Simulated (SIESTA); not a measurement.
Fe:

```
Fe
1.0
    -1.44300    1.44300    1.44300
     1.44300   -1.44300    1.44300
     1.44300    1.44300   -1.44300
Fe
1
Direct
  0.00000 0.00000 0.00000
```

Base run:

```yaml
Program: SIESTA 5.4.2
Functional: PBE
Potentials_or_basis: PseudoDojo 0.4 standard (PBE files)
Basis: DZP (energy shift 0.003 Ry; two zetas on semicore shells)
Grid_cutoff: 800 Ry
Energy_shift: 0.003 Ry
k_mesh: 13 × 13 × 13
Occupations: fermi-dirac, width 0.05 eV
Spin: collinear spin, zero start
Starting_moments: "[0.0] μB"
```

Its results: band gap on the k mesh none (metal or under the smearing width); pressure -28.0 GPa; net moment 0.00 μB per cell.

The run is repeated on the same cell with these changes: spin from collinear spin, zero start to collinear spin, fm_larger start; moments at the start from [0.0] to [4.5]. What comes out?

Band gap on the k mesh none (metal or under the smearing width); pressure -6.8 GPa; net moment 2.44 μB per cell; site moments Fe +2.44 μB.

Caveats: short orbitals over semicore shells can move pressures by several GPa; the basis of atomic orbitals isn't converged, which shifts pressures, moduli and gaps; the pressure on the cell as given is tens of GPa (some runs).

Timing: of two timed runs behind this, the shorter took 71 s of wall time and the longer 2.5 min, on one thread of AMD EPYC 7R43 (Zen 3). Launch command of the longer: `siesta Fe.fdf > Fe.out 2>&1`. The hosts were shared, so the times are rough.
